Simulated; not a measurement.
Two inputs for Al2Si2O7

Cell: a computed structure from the Materials Project (it need not be an observed phase), taken as it stands.

```xyz
22
Lattice="3.4494 -3.8260 0.0000 3.4494 3.8260 0.0000 -3.4389 0.0000 8.7432" Properties=species:S:1:pos:R:3 pbc="T T T"
Al    1.2960    0.5688    8.5558
Al    0.4444    0.5688    4.5590
Al    3.0154   -0.5688    4.1842
Al    2.1638   -0.5688    0.1874
Si   -0.6246   -1.9357    6.1603
Si    1.0949    1.9357    1.7888
Si    2.3649   -1.9357    6.9544
Si    4.0843    1.9357    2.5828
O     2.3507   -0.6015    7.8192
O     2.1098    0.6882    5.2923
O     2.5896    2.4269    2.1858
O    -0.6104   -0.6015    5.2955
O     1.9787    2.0553    7.5721
O    -0.3695    0.6882    7.8225
O     3.6982   -2.0553    3.2005
O    -0.2384    2.0553    5.5426
O     3.8293   -0.6882    0.9207
O     1.4810   -2.0553    1.1711
O     4.0702    0.6015    3.4477
O     0.8702   -2.4269    6.5574
O     1.3499   -0.6882    3.4509
O     1.1090    0.6015    0.9239
```

Atoms are numbered from 1 in the order listed; like atoms form one site, named after its first atom.

Reference run. Level of theory: DFT, PBE, plane waves and PAW (field gradients read without the response of the frozen cores, which leaves them typically 4 to 6 % off), scalar-relativistic, 420 eV cutoff, Γ-centred 5×5×3 k-points, Fermi–Dirac smearing 0.02 eV.

(1) The input is changed as follows: `basis.ecutwfc`: not typed → 22.0 Ry; `scf.mixing.algorithm`: not typed → anderson; `scf.mixing.beta`: not typed → 0.5. What happens to V_zz (10²¹ V/m²) and η?

## Answers

(1) 

```json
{"site": "Al", "atom": "1", "V_zz reference": "-2.62", "η reference": "0.43", "V_zz changed": "-2.65", "η changed": "0.42"}
{"site": "Si", "atom": "5", "V_zz reference": "-1.81", "η reference": "0.51", "V_zz changed": "-1.82", "η changed": "0.52"}
{"site": "O9", "atom": "9", "V_zz reference": "7.71", "η reference": "0.30", "V_zz changed": "7.37", "η changed": "0.30"}
{"site": "O10", "atom": "10", "V_zz reference": "-6.60", "η reference": "0.91", "V_zz changed": "-6.25", "η changed": "0.91"}
{"site": "O11", "atom": "11", "V_zz reference": "9.70", "η reference": "0.24", "V_zz changed": "9.27", "η changed": "0.24"}
{"site": "O13", "atom": "13", "V_zz reference": "6.11", "η reference": "0.95", "V_zz changed": "5.82", "η changed": "0.94"}
```

The largest change of V_zz is on O11, from 9.70 to 9.27. In per cent, |V_zz| changes by +1 on Al, +1 on Si, -5 to -4 on O (all sites that start above 0.5). SCF iterations: 7 and 8. New warnings: cutoff below recommended. In the changed run the cutoff of 299 eV lies below the one recommended for these PAW files, so its values aren't converged ones.

On the reference run: At this cell the PBE pressure is 7 GPa, so with PBE the cell would grow if it were relaxed. The entry's cell may itself be off. The largest force is 0.3 eV/Å, so the atoms aren't at the calculated equilibrium and relaxing them would move these values.

Time and hardware: of two timed runs behind this (inputs of 22 atoms), the shorter took 17 s of wall time and the longer 25 s, on one thread of Intel Xeon Platinum 8488C (Sapphire Rapids). Launch command: `dft run input.yaml --threads 1 --pin off --max-ram 3072MiB --backend cpu --events-out ev --progress --plain --runs-dir out`. The hosts were shared with other jobs. The program was a development build.
